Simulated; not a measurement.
Runs of the program on SrCo2As2. Symmetry: I4/mmm, No. 139, tetragonal system. The conventional cell has a = 3.982 Å, b = 3.982 Å, c = 11.449 Å, α = 90.00°, β = 90.00°, γ = 90.00°. Sr (site symmetry 4/mmm) is surrounded by 8 As at 3.29 Å and 8 Co at 3.49 Å. Around As (site symmetry 4mm) lie 4 Co at 2.30 Å. Co (site symmetry -4m2) has 4 As at 2.30 Å as nearest neighbours. The cell is a database's computed one.

```csv
task,level,cell,cutoff (eV),points for each segment of the path,gap on the mesh (eV),pressure (GPa),moment (μB),relaxed volume (Å³/atom)
relaxation of cell and atoms,PBEsol+D3(BJ),relaxed,420,-,-,0.0,(a),16.57
relaxation of cell and atoms,PBE+D3(BJ),relaxed,420,-,-,0.0,(b),17.46
band structure,r2SCAN,as given,500,14,none,0.0,1.40,-
relaxation of cell and atoms,PBE+D4,relaxed,420,-,none,0.0,0.93,17.64
```

Alike in all rows: potentials or basis built-in PAW; spin collinear, ferromagnetic start; k mesh 9 × 9 × 9; smearing fermi-dirac 0.05 eV.

Question: Fill in the values left out.

Answer: (a) 0.89; (b) 0.97.

Caveats: the plane-wave basis is chosen anew once the cell has moved, so the energies of steps on either side of that aren't comparable (some runs); the PAW data sets come from PBE, with cores solved anew for the run's functional, which leaves a small shift of forces and pressure (some runs); the magnetic or orbital state may not be the lowest (some runs); pairwise dispersion overbinds metals, which lowers pressure and volume (some runs).

A k mesh can miss the band edges, and the runs leave out spin-orbit coupling on As, Sr.

A gap of «none» marks a metal or a gap under the smearing width.

Wall-clock times with 5 atoms in the input: PBEsol+D3(BJ) cell relaxation, 68 s; PBE+D3(BJ) cell relaxation, 75 s; r2SCAN band structure, 86 s; PBE+D4 cell relaxation, 88 s. They ran on 2 threads of Intel Xeon 6975P-C (Granite Rapids) or Intel Xeon Platinum 8488C (Sapphire Rapids). The times give a sense of scale, and aren't a controlled comparison. The hosts were shared, so the times are rough. The program was a development build.
